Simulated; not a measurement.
**Does relaxation matter for the field gradients of PbO?**

Start: a structure deposited in the COD.

```
CELL_PARAMETERS angstrom
5.89310 0.00000 0.00000
0.00000 5.49040 0.00000
0.00000 0.00000 4.75280
ATOMIC_POSITIONS crystal
Pb 0.22970 0.98840 0.25000
Pb 0.77030 0.01160 0.75000
Pb 0.22970 0.51160 0.75000
Pb 0.77030 0.48840 0.25000
O 0.86530 0.09170 0.25000
O 0.13470 0.90830 0.75000
O 0.86530 0.40830 0.75000
O 0.13470 0.59170 0.25000
```

Sites (sets of like atoms) are named by element and the number of their first atom in this list.

Computed with an electronic-structure code: DFT, PBE, plane waves and PAW, scalar-relativistic, 420 eV cutoff, Γ-centred 6×6×7 k-points, Fermi–Dirac smearing 0.01 eV.

The largest force at the start is 0.45 eV/Å. Relaxing the ions at fixed cell moves them by 0.036 Å at most (atom 5, O) and 0.032 Å rms.

```
site  atom  moved (Å)   first shell before    first shell after  V_zz before (10²¹ V/m²)  η before
  Pb     1      0.027   4 O at 2.22–2.48 Å   4 O at 2.26–2.48 Å                    -38.5      0.38
   O     5      0.036  4 Pb at 2.22–2.48 Å  4 Pb at 2.26–2.48 Å                     3.43      0.27
```

(1) How do the gradients change?

Answers

(1) 

```json
{"site": "Pb", "atom": "1", "V_zz after": "-34.9", "η after": "0.19", "change of V_zz": "+3.63"}
{"site": "O", "atom": "5", "V_zz after": "3.14", "η after": "0.30", "change of V_zz": "-0.29"}
```

The largest change of V_zz is on Pb, from -38.5 to -34.9. In per cent, |V_zz| changes by -9 on Pb, -9 on O (all sites that start above 0.5). Where |V_zz| stays above 0.1, η moves most on Pb, from 0.38 to 0.19.

Spin–orbit coupling is left out, which by the program's warning shifts gradients at and beside heavy atoms such as Pb by some per cent, and by up to a factor of two.
Before: At this cell the principal stresses reach 5 GPa in size with PBE, which can matter for small gradients.

Run times: of two timed runs behind this (inputs of 8 atoms), the shorter took 71 s of wall time and the longer 3.9 min, on one thread of Arm Neoverse N1. Launch command: `dft run input.yaml --threads 1 --pin off --max-ram 3072MiB --backend cpu --events-out ev --progress --plain --runs-dir out`. The hosts were shared with other jobs. The program was a development build.
